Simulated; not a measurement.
**TiAl3: the effect of functional**

Crystal: TiAl3.

```xyz
4
Lattice="-1.8983 1.8983 4.2519 1.8983 -1.8983 4.2519 1.8983 1.8983 -4.2519" Properties=species:S:1:pos:R:3 pbc="T T T"
Ti    0.0000    0.0000    0.0000
Al    1.8983    0.0000    2.1260
Al    0.0000    1.8983    2.1260
Al    0.0000    0.0000    4.2519
```

The cell comes from a database or a generator and needn't be the stable form of this composition.

The cell isn't the ideal one: volume scaled by 0.98.

Alike in all runs:

```yaml
Program: an electronic-structure code
Task: single point
Potentials_or_basis: all-electron LAPW, scalar-relativistic
Cutoff: 199 eV (chosen from the basis error)
Basis_error_allowed: 0.002 eV/atom
k_mesh: 10 × 10 × 10
Occupations: fermi-dirac, width 0.05 eV
Spin: no spin polarisation
```

```csv
functional,pressure (GPa)
LDA,?
PBEsol,1.8
r2SCAN,2.6
```

Problem. What does the run with functional LDA give?

Solution. Pressure -1.4 GPa.

Time and hardware: 3 timed runs behind this (inputs of 4 atoms) needed 46 to 58 s of wall time each, on 2 threads of Intel Xeon at 2.5 GHz (Skylake/Cascade Lake). The hosts were shared with other jobs. The program was a development build.
